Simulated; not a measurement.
A plane-wave DFT run (scalar-relativistic PAW potentials unless the input names others): input and command.

```yaml
crystal:
  lattice:
    - [2.4652899579, 0.0, 0.0]
    - [-1.2326449789, 2.1350037312, 0.0]
    - [0.0, 0.0, 4.3146997742]
  atoms:
    - { symbol: Cu, position: [0.3333333333, 0.6666666667, 0.25] }
    - { symbol: Cu, position: [0.6666666667, 0.3333333333, 0.75] }
basis:
  ecutwfc: 420
kpoints:
  mp_grid: { grid: [24, 24, 12] }
hamiltonian:
  xc: pbe
scf:
  occupations: { method: gaussian, width: 0.1 }
  mixing: { algorithm: broyden, beta: 1.0, ndim: 1, preconditioner: none }
  max_iter: 75
output:
  forces: true
  eigenvalues: true
  stress: true
```

```bash
dft run input.yaml --threads 1 --pin off --max-ram 2560MiB --backend cpu --events-out ev --progress --plain --runs-dir out
```

Abridged log:
```
Basis set: ecut = 420 eV, 405 PW (Γ), exchange–correlation on 36×36×60 points (8 copies of the dense FFT grid, shifted against one another)
Bands: 23, of which v1, the nominal top of the filled ones, is band 19 counted from 1 (18 counted from 0)
Symmetry: 24 space group operations
k-points: 427 of 6912
SCF iter   1: F=—  HF=-13250.259288 eV  |F-HF|=—  |Δ(HF+E_count)|=         —  Δρ=1.32e-3  dr2=1.28e-4  ethr=1.77e-3  ⟨swp⟩=5.0  Hψ=36394  notcnv=0
SCF iter   2: F=—  HF=-13250.259799 eV  |F-HF|=—  |Δ(HF+E_count)|=   5.11e-4  Δρ=1.82e-4  dr2=3.89e-6  ethr=3.38e-7  ⟨swp⟩=3.2  Hψ=24696  notcnv=0  κ⁻¹=1.0e0(r=1)
SCF iter   3: F=—  HF=-13250.259835 eV  |F-HF|=—  |Δ(HF+E_count)|=   3.59e-5  Δρ=1.07e-3  dr2=1.38e-4  ethr=1.02e-8  ⟨swp⟩=2.8  Hψ=19580  notcnv=0  κ⁻¹=1.0e0(r=1)
SCF iter   4: F=—  HF=-13250.259803 eV  |F-HF|=—  |Δ(HF+E_count)|=   3.14e-5  Δρ=4.23e-4  dr2=2.15e-5  ethr=1.02e-8  ⟨swp⟩=2.0  Hψ=17893  notcnv=0  κ⁻¹=1.0e0(r=1)
SCF iter   5: F=—  HF=-13250.259797 eV  |F-HF|=—  |Δ(HF+E_count)|=   6.02e-6  Δρ=7.44e-5  dr2=6.62e-7  ethr=1.02e-8  ⟨swp⟩=2.0  Hψ=17877  notcnv=0  κ⁻¹=1.0e0(r=1)
SCF iter   6: F=-13250.259797 eV  HF=-13250.259797 eV  |F-HF|=1.16e-9  |Δ(HF+E_count)|=   1.96e-7  Δρ=2.94e-6  dr2=1.03e-9  ethr=2.63e-10  ⟨swp⟩=3.4  Hψ=39705  notcnv=0
SCF 1 converged in 6 iterations: F = -13250.259797 eV  dr2 = 1.03e-9
SCF converged after 6 iterations
Stability not checked: this state was not tested for a lower state beside it, because the mixer in use, unlike msr1, does not test its closes by its own steps (another_mixer; see scf.mixing.algorithm and scf.lower_state_search)
Free energy (F): -13250.259797 eV
Harris-Foulkes:  -13250.259797 eV  (|F-HF|=1.16e-9)
Internal energy: -13250.254968 eV  (E = F + TS)
E sigma→0 (E₀):  -13250.257382 eV
Entropy (-TS):   -0.004829 eV (-2.415 meV/atom)
Fermi energy:    17.658249 eV
--- Forces (eV/Å), atoms counted from 1 ---
  atom   1  Cu     0.00000000     0.00000000     0.00000000
  atom   2  Cu     0.00000000     0.00000000     0.00000000
--- Stress (GPa, compression-positive) ---
       14.016786       0.000000       0.000000
        0.000000      14.016786       0.000000
        0.000000       0.000000      -0.009910
  P = ⅓ Tr σ = 9.3412 GPa (93.412 kbar)
```

One setting here is unusual or wrong in general: mixing far too strong (scf.mixing: not typed → {"algorithm": "broyden", "beta": 1.0, "ndim": 1, "preconditioner": "none"}). For this cell it did little harm to the result: the run converged in 6 SCF iterations with an energy at zero smearing within 0.01 meV/atom of the reference's, pressure 9.34 GPa, largest force 0.000 eV/Å, no gap on the mesh. A reference run on usual settings, whose relaxation ended at this geometry, converged, and the end of its own relaxation has pressure 9.34 GPa, largest force 0.000 eV/Å, no gap on the mesh (its cell was held, or driven to that pressure on purpose).

It took 11 s on 1 thread of Intel(R) Xeon(R) Platinum 8488C (Sapphire Rapids), with other jobs on the host, peak memory 0.47 GiB.